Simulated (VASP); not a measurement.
Runs of VASP 6.6.1 on ScGa3. The structure is cubic, space group Pm-3m (No. 221). Conventional cell: a = 4.095 Å, b = 4.095 Å, c = 4.095 Å, α = 90.00°, β = 90.00°, γ = 90.00°. Around Ga (site symmetry 4/mmm) lie 8 Ga at 2.90 Å and 4 Sc at 2.90 Å. Sc (site symmetry m-3m) is surrounded by 12 Ga at 2.90 Å. 

```csv
task,level,spin,k mesh,smearing,pressure (GPa)
band structure,r2SCAN,"SOC, no magnetisation",5 × 5 × 5,fermi-dirac 0.05 eV,-1.3
band structure,r2SCAN,off,7 × 7 × 7,fermi-dirac 0.05 eV,-1.0
band structure,SCAN,off,7 × 7 × 7,fermi-dirac 0.05 eV,-1.3
single point,PBE,off,7 × 7 × 7,gaussian 0.012 eV,(a)
```

Alike in all rows: potentials or basis VASP PAW PBE potentials, release 64 (Ga_d, Sc_sv); cell as given; cutoff (eV) 520.

Estimate the missing entries.

(a) 1.3.

Caveats: the PAW data sets were made with another functional, which shifts forces and pressure a little (some runs).

Run times: 4 timed runs behind this (inputs of 4 atoms) needed 31 s to 39 min of wall time each, on one MPI rank of Intel Xeon Platinum 8559C (Emerald Rapids). The hosts were shared with other jobs, which can slow a run.
